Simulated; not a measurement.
# Energy ranking of InSb structures

All numbers below come from an electronic-structure code, DFT PBE, scalar-relativistic, plane waves, PAW. All cells share a 420 eV cutoff and Γ-centred k meshes spaced at most 0.3 Å⁻¹ (0.19 for metals, 2π included).

Temperature and zero-point effects are left out. Only the structures computed here compete, so a lower one can exist. For metals, differences of a few meV/atom aren't resolved. Spin–orbit coupling is left out. No run is spin-polarised.

```csv
#,started from,space group,atoms,V (Å³/atom),ΔE (meV/atom),gap on mesh (eV)
1,database cell,F-43m (No. 216),2,36.5,0,0.00
2,database cell,P6_3mc (No. 186),4,36.5,11,0.00
3,database cell,Cmcm (No. 63),12,29.3,118,0.00
4,database cell,Immm (No. 71),2,28.2,130,0.00
5,database cell,Cmcm (No. 63),4,28.5,136,0.00
6,database cell,Pmmn (No. 59),4,28.5,137,0.00
7,database cell,Fm-3m (No. 225),2,29.1,146,0.00
8,CrB type,Cmcm (No. 63),4,29.4,172,0.00
9,database cell,P4/mmm (No. 123),2,29.8,195,0.00
10,caesium chloride type,Pm-3m (No. 221),2,27.5,228,0.00
11,CoSn type,P6/mmm (No. 191),6,31.8,429,0.00
```

The lowest structure: Space group F-43m (No. 216), cubic, a = 6.635 Å. In is coordinated by 4 Sb at 2.87 Å; Sb has 4 In at 2.87 Å. Its energy against the elements is -0.13 eV/atom. The zero of energy is the lowest elemental structures computed at the same level; no fitted shifts are applied.

Space group F-43m (No. 216). a = 6.635 Å, b = 6.635 Å, c = 6.635 Å, α = 90.00°, β = 90.00°, γ = 90.00°
```tsv
atom	site	symmetry	x	y	z
In	4a	-43m	0.0000	0.0000	0.0000
Sb	4c	-43m	0.2500	0.2500	0.2500
```

The second: Space group P6_3mc (No. 186), hexagonal, a = 4.680 Å, c = 7.701 Å. In has 4 Sb at 2.87–2.88 Å; Sb is coordinated by 4 In at 2.87–2.88 Å.

Problem. Which structure would take over first under pressure, if all were incompressible?

Solution. Number 4, Immm (No. 71), has the least ΔE/ΔV: 130 meV/atom over 36.51 − 28.24 Å³/atom, about 2.5 GPa. This crude estimate ignores compression.

Run times: 19 of the runs behind this took 12 s to 5.7 min of wall time each (median 38 s), on 1 to 4 threads of various AMD EPYC, Arm Neoverse and Intel Xeon processors (where recorded). Launch command of the longest: `dft run input.yaml --threads 1 --pin off --max-ram 2560MiB --backend cpu --events-out ev --progress --plain --runs-dir out`. Some hosts were shared, and the program was a development build.
